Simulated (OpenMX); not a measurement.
# Al (P-1) in OpenMX: convergence with VNA

Aim: find how far VNA must go before the results for Al settle, at PBE. This setting moves, with any that are tied to it; all else stays.

Program: OpenMX 3.8.5. These are calculated values, not measurements. Logs are shortened: lines on timing, memory, paths and dates and some standing lists are left out, and cuts for length are marked.

### Step 1. The cell of the first run

The typed cell holds 2 atoms: a = 2.812 Å, b = 2.812 Å, c = 4.867 Å, α = 90.00°, β = 90.00°, γ = 120.00°.

This isn't the form of Al at room conditions, which is fcc.

The cell isn't the ideal one: atoms moved at random, drawn with an rms of 0.15 Å.

### Step 2. With VNA 1 3

File Al.dat:

```
System.CurrrentDirectory             ./
System.Name                          Al
DATA.PATH                            ./DFT_DATA13
level.of.stdout                      1
level.of.fileout                     0
Species.Number                       1
<Definition.of.Atomic.Species
  Al  Al7.0-s2p1d1           Al_PBE13
Definition.of.Atomic.Species>

Atoms.Number                         2
Atoms.SpeciesAndCoordinates.Unit     AU
<Atoms.SpeciesAndCoordinates
    1  Al    0.0660227348    3.4603433204    2.4911766770   1.500  1.500
    2  Al    2.6990396887    1.4246956303    6.8605674693   1.500  1.500
Atoms.SpeciesAndCoordinates>

Atoms.UnitVectors.Unit               AU
<Atoms.UnitVectors
     5.3147703521    0.0000000000    0.0000000000
    -2.6573851759    4.6027261402    0.0000000000
     0.0000000000    0.0000000000    9.1970135896
Atoms.UnitVectors>

scf.XcType                           GGA-PBE
scf.SpinPolarization                 off
scf.ElectronicTemperature            580.226
scf.energycutoff                     300.0
scf.maxIter                          100
scf.EigenvalueSolver                 band
scf.Kgrid                            9 9 5
scf.Mixing.Type                      rmm-diisk
scf.Init.Mixing.Weight               0.05
scf.Min.Mixing.Weight                0.001
scf.Max.Mixing.Weight                0.3
scf.Mixing.History                   25
scf.Mixing.StartPulay                8
scf.criterion                        1.0e-8
scf.stress.tensor                    on
MD.Type                              nomd
scf.BufferL.VNA                      1
scf.RadialF.VNA                      3
```

Potentials or basis: OpenMX 2013 PBE set, Al7.0-s2p1d1, grid cutoff 300 Ry.

Started as:

```console
$ openmx Al.dat -nt 1 > Al.std
```

Al.out:

```text
Required cutoff energy (Ryd) for 3D-grids = 300.0000
      Used cutoff energy (Ryd) for 3D-grids = 291.1719, 291.1719, 291.7065
  Num. of grids of a-, b-, and c-axes = 25, 25, 50

  Num.Grid1.    25
  Num.Grid2.    25
  Num.Grid3.    50

  Cell_Volume =    224.981323482075 (Bohr^3)
  GridVol     =      0.007199402351 (Bohr^3)
  Cell vectors (bohr) of the grid cell (gtv)
    gtv_a =  0.212590814084,  0.000000000000,  0.000000000000
    gtv_b = -0.106295407036,  0.184109045608,  0.000000000000
    gtv_c =  0.000000000000,  0.000000000000,  0.183940271792
    |gtv_a| =  0.212590814084
    |gtv_b| =  0.212590814081
    |gtv_c| =  0.183940271792

***********************************************************

***********************************************************
                  SCF history at MD= 1
***********************************************************

   SCF=   1  NormRD=  1.000000000000  Uele= -2.022861799136
   SCF=   2  NormRD=  0.327004541976  Uele= -2.023140714257
   SCF=   3  NormRD=  0.310388296734  Uele= -2.023429986600
   SCF=   4  NormRD=  0.226229831155  Uele= -2.024730875712
   SCF=   5  NormRD=  0.165467703183  Uele= -2.025626698493
   SCF=   6  NormRD=  0.121226842507  Uele= -2.026252274464
   SCF=   7  NormRD=  0.088887483703  Uele= -2.026695457519
   SCF=   8  NormRD=  0.065203815680  Uele= -2.027013433688
   SCF=   9  NormRD=  0.001855383652  Uele= -2.027900587533
   SCF=  10  NormRD=  0.000607086658  Uele= -2.027872735291
   SCF=  11  NormRD=  0.000010728384  Uele= -2.027895480484
   SCF=  12  NormRD=  0.000000752200  Uele= -2.027895720653
   SCF=  13  NormRD=  0.000000078412  Uele= -2.027895716177

***********************************************************
        Total energy (Hartree) at MD = 1
***********************************************************

  Uele.         -2.027895716177

  Ukin.          1.659211861717
  UH0.         -90.203531677080
  UH1.           0.006231837808
  Una.          -2.340129293958
  Unl.           0.810427643057
  Uxc0.         -1.103885634857
  Uxc1.         -1.103885634857
  Ucore.        87.605683062260
  Uhub.          0.000000000000
  Ucs.           0.000000000000
  Uzs.           0.000000000000
  Uzo.           0.000000000000
  Uef.           0.000000000000
  UvdW           0.000000000000
  Utot.         -4.669877835909

  Note:
[... 19 lines left out ...]
  (see also PRB 72, 045121(2005) for the energy contributions)

  Chemical potential (Hartree)      -0.172654734210

***********************************************************
           Eigenvalues (Hartree) of SCF KS-eq.
***********************************************************

   Chemical Potential (Hatree) =  -0.17265473421046
   Number of States            =   6.00000000000002
   Eigenvalues
              Up-spin           Down-spin

   kloop=0
   k1=  -0.44444 k2=  -0.44445 k3=  -0.40000

    1   -0.32461383703875  -0.32461383703875
    2   -0.31850346214125  -0.31850346214125
    3   -0.26768102966197  -0.26768102966197
    4   -0.26307393348826  -0.26307393348826
    5   -0.02756699684412  -0.02756699684412
    6    0.02173827517597   0.02173827517597
    7    0.08497610943108   0.08497610943108
    8    0.10980774255652   0.10980774255652
    9    0.21401589008956   0.21401589008956
   10    0.21934298501553   0.21934298501553
   11    0.32572762431449   0.32572762431449
   12    0.35353959932242   0.35353959932242
   [... 8 higher levels ...]

   kloop=1
   k1=  -0.44444 k2=  -0.44445 k3=  -0.20000

    1   -0.34800232267594  -0.34800232267594
    2   -0.34088453538177  -0.34088453538177
    3   -0.21015483624643  -0.21015483624643
    4   -0.20659785402791  -0.20659785402791
    5   -0.06487657424445  -0.06487657424445
    6   -0.02859851583312  -0.02859851583312
    7    0.00297764148300   0.00297764148300
    8    0.10823037352190   0.10823037352190
    9    0.24403321224453   0.24403321224453
   10    0.27996609265829   0.27996609265829
   11    0.35205768390764   0.35205768390764
   12    0.40380026667850   0.40380026667850
   [... 8 higher levels ...]

   [... 200 further k-points ...]

   kloop=202
   k1=   0.00000 k2=  -0.00000 k3=   0.00000

    1   -0.58034013475101  -0.58034013475101
    2   -0.36463900404918  -0.36463900404918
    3   -0.35220240474748  -0.35220240474748
    4    0.22378770691441   0.22378770691441
    5    0.25513858696237   0.25513858696237
    6    0.26627024766356   0.26627024766356
    7    0.27697100861687   0.27697100861687
    8    0.28249795485145   0.28249795485145
    9    0.28583393200260   0.28583393200260
   10    0.36131853235041   0.36131853235041
   11    0.40425302397319   0.40425302397319
   12    0.40463644427978   0.40463644427978
   [... 8 higher levels ...]

***********************************************************
                   Mulliken populations
***********************************************************

  Total spin moment (muB)   0.000000000

                    Up spin      Down spin     Sum           Diff
      1   Al      1.500000000  1.500000000   3.000000000   0.000000000
      2   Al      1.500000000  1.500000000   3.000000000   0.000000000

 Sum of MulP: up   =     3.00000 down          =     3.00000
              total=     6.00000 ideal(neutral)=     6.00000

  Decomposed Mulliken populations

    1   Al          Up spin      Down spin     Sum           Diff
            multiple
  s           0    0.482331791  0.482331791   0.964663582   0.000000000
   sum over m      0.482331791  0.482331791   0.964663582   0.000000000
  s           1   -0.006535517 -0.006535517  -0.013071035   0.000000000
   sum over m     -0.006535517 -0.006535517  -0.013071035   0.000000000
   sum over m+mul  0.475796274  0.475796274   0.951592548   0.000000000
  px          0    0.278417358  0.278417358   0.556834715   0.000000000
  py          0    0.284221816  0.284221816   0.568443632   0.000000000
  pz          0    0.277239280  0.277239280   0.554478559   0.000000000
   sum over m      0.839878453  0.839878453   1.679756907   0.000000000
   sum over m+mul  0.839878453  0.839878453   1.679756907   0.000000000
  d3z^2-r^2   0    0.040856833  0.040856833   0.081713666   0.000000000
  dx^2-y^2    0    0.039051496  0.039051496   0.078102993   0.000000000
  dxy         0    0.039391454  0.039391454   0.078782907   0.000000000
  dxz         0    0.029893006  0.029893006   0.059786011   0.000000000
  dyz         0    0.035132484  0.035132484   0.070264968   0.000000000
   sum over m      0.184325273  0.184325273   0.368650545   0.000000000
   sum over m+mul  0.184325273  0.184325273   0.368650545   0.000000000

    2   Al          Up spin      Down spin     Sum           Diff
            multiple
  s           0    0.482331791  0.482331791   0.964663582   0.000000000
   sum over m      0.482331791  0.482331791   0.964663582   0.000000000
  s           1   -0.006535517 -0.006535517  -0.013071035   0.000000000
   sum over m     -0.006535517 -0.006535517  -0.013071035   0.000000000
   sum over m+mul  0.475796274  0.475796274   0.951592548   0.000000000
  px          0    0.278417358  0.278417358   0.556834715   0.000000000
  py          0    0.284221816  0.284221816   0.568443632   0.000000000
  pz          0    0.277239280  0.277239280   0.554478559   0.000000000
   sum over m      0.839878453  0.839878453   1.679756907   0.000000000
   sum over m+mul  0.839878453  0.839878453   1.679756907   0.000000000
  d3z^2-r^2   0    0.040856833  0.040856833   0.081713666   0.000000000
  dx^2-y^2    0    0.039051496  0.039051496   0.078102993   0.000000000
  dxy         0    0.039391454  0.039391454   0.078782907   0.000000000
  dxz         0    0.029893006  0.029893006   0.059786011   0.000000000
  dyz         0    0.035132484  0.035132484   0.070264968   0.000000000
   sum over m      0.184325273  0.184325273   0.368650545   0.000000000
   sum over m+mul  0.184325273  0.184325273   0.368650545   0.000000000

***********************************************************
       xyz-coordinates (Ang) and forces (Hartree/Bohr)
***********************************************************

<coordinates.forces
  2
    1    Al     0.03494   1.83113   1.31827  -0.000071364027 -0.006037706882 -0.012787622684
    2    Al     1.42827   0.75392   3.63046   0.000071364027  0.006037706882  0.012787622684
coordinates.forces>

***********************************************************
       Fractional coordinates of the final structure
***********************************************************

     1     Al     0.38832399999988   0.75180300000418   0.27086800000133
     2     Al     0.66260399998824   0.30953299998815   0.74595600000613
```

Run time: 18 s. Hardware: 1 thread of Arm Neoverse V2, shared host; peak memory 0.25 GiB.

Results:

```yaml
Free_energy: -127.0779 eV
Pressure: 3.7 GPa
Largest_force: 0.727 eV/Å
Band_gap_on_the_k_mesh: none (metal or under the smearing width)
```

### Step 3. With VNA 2 4

Changes to Al.dat since step 2:

```diff
@@ -40,3 +40,3 @@
 MD.Type                              nomd
-scf.BufferL.VNA                      1
-scf.RadialF.VNA                      3
+scf.BufferL.VNA                      2
+scf.RadialF.VNA                      4
```

Potentials or basis: OpenMX 2013 PBE set, Al7.0-s2p1d1, grid cutoff 300 Ry.

Started as:

```console
$ openmx Al.dat -nt 1 > Al.std
```

It took 19 s on 1 thread of Arm Neoverse V2, shared host; peak memory 0.25 GiB.

What came out:

```yaml
Free_energy: -127.1307 eV
Pressure: 2.0 GPa
Largest_force: 0.691 eV/Å
Band_gap_on_the_k_mesh: none (metal or under the smearing width)
```

### Step 4. With VNA 3 6

Changes to Al.dat since step 3:

```diff
@@ -40,3 +40,3 @@
 MD.Type                              nomd
-scf.BufferL.VNA                      2
-scf.RadialF.VNA                      4
+scf.BufferL.VNA                      3
+scf.RadialF.VNA                      6
```

Started as:

```console
$ openmx Al.dat -nt 1 > Al.std
```

Run time: 19 s. Hardware: 1 thread of Arm Neoverse V2, shared host; peak memory 0.26 GiB.

What came out:

```
Free energy            : -127.1622 eV
Pressure               : 1.0 GPa
Largest force          : 0.667 eV/Å
Band gap on the k mesh : none (metal or under the smearing width)
```

### Step 5. With VNA 4 8

Changes to Al.dat since step 4:

```diff
@@ -40,3 +40,3 @@
 MD.Type                              nomd
-scf.BufferL.VNA                      3
-scf.RadialF.VNA                      6
+scf.BufferL.VNA                      4
+scf.RadialF.VNA                      8
```

Started as:

```console
$ openmx Al.dat -nt 1 > Al.std
```

Run time: 20 s. Hardware: 1 thread of Arm Neoverse V2, shared host; peak memory 0.28 GiB.

Results:

```yaml
Free_energy: -127.1611 eV
Pressure: 0.9 GPa
Largest_force: 0.663 eV/Å
Band_gap_on_the_k_mesh: none (metal or under the smearing width)
```

### Step 6. With VNA 5 10

Changes to Al.dat since step 5:

```diff
@@ -40,3 +40,3 @@
 MD.Type                              nomd
-scf.BufferL.VNA                      4
-scf.RadialF.VNA                      8
+scf.BufferL.VNA                      5
+scf.RadialF.VNA                      10
```

Potentials or basis: OpenMX 2013 PBE set, Al7.0-s2p1d1, grid cutoff 300 Ry.

Started as:

```console
$ openmx Al.dat -nt 1 > Al.std
```

Wall time 21 s (1 thread of Arm Neoverse V2, shared host); peak memory 0.31 GiB.

Results:

| Quantity | Value |
| --- | --- |
| Free energy | -127.1584 eV |
| Pressure | 0.9 GPa |
| Largest force | 0.663 eV/Å |
| Band gap on the k mesh | none (metal or under the smearing width) |

### Step 7. With VNA 6 12

Changes to Al.dat since step 6:

```diff
@@ -40,3 +40,3 @@
 MD.Type                              nomd
-scf.BufferL.VNA                      5
-scf.RadialF.VNA                      10
+scf.BufferL.VNA                      6
+scf.RadialF.VNA                      12
```

Started as:

```console
$ openmx Al.dat -nt 1 > Al.std
```

Run time: 22 s. Hardware: 1 thread of Arm Neoverse V2, shared host; peak memory 0.31 GiB.

Results:

```yaml
Free_energy: -127.1571 eV
Pressure: 1.0 GPa
Largest_force: 0.662 eV/Å
Band_gap_on_the_k_mesh: none (metal or under the smearing width)
```

### Step 8. With VNA 6 16

Changes to Al.dat since step 7:

```diff
@@ -41,2 +41,2 @@
 scf.BufferL.VNA                      6
-scf.RadialF.VNA                      12
+scf.RadialF.VNA                      16
```

Started as:

```console
$ openmx Al.dat -nt 1 > Al.std
```

Run time: 24 s. Hardware: 1 thread of Arm Neoverse V2, shared host; peak memory 0.36 GiB.

It converged, with:

```
Free energy            : -127.1578 eV
Pressure               : 1.0 GPa
Largest force          : 0.662 eV/Å
Band gap on the k mesh : none (metal or under the smearing width)
```

### Step 9. Result

| VNA | energy less the tightest run, at zero smearing (meV/atom) | pressure (GPa) | largest force (eV/Å) | SCF cycles | CPU time (s) | peak memory (GiB) |
| --- | --- | --- | --- | --- | --- | --- |
| 1 3 | 39.97 | 3.67 | 0.727 | 13 | 18 | 0.25 |
| 2 4 | 13.52 | 1.99 | 0.691 | 13 | 19 | 0.25 |
| 3 6 | -2.23 | 0.98 | 0.667 | 13 | 19 | 0.26 |
| 4 8 | -1.70 | 0.90 | 0.663 | 13 | 20 | 0.28 |
| 5 10 | -0.33 | 0.94 | 0.663 | 13 | 21 | 0.31 |
| 6 12 | 0.34 | 0.97 | 0.662 | 13 | 22 | 0.31 |
| 6 16 | 0.00 | 0.96 | 0.662 | 13 | 24 | 0.36 |

Against the tightest run, the energy stays within 1 meV/atom from 5 10 on; the pressure stays within 0.1 GPa from 3 6 on; the largest force stays within 0.005 eV/Å from 3 6 on. The tightest run that finished is the yardstick and may itself not be fully converged.

Caveats: the basis of atomic orbitals isn't converged, which shifts pressures, moduli and gaps.
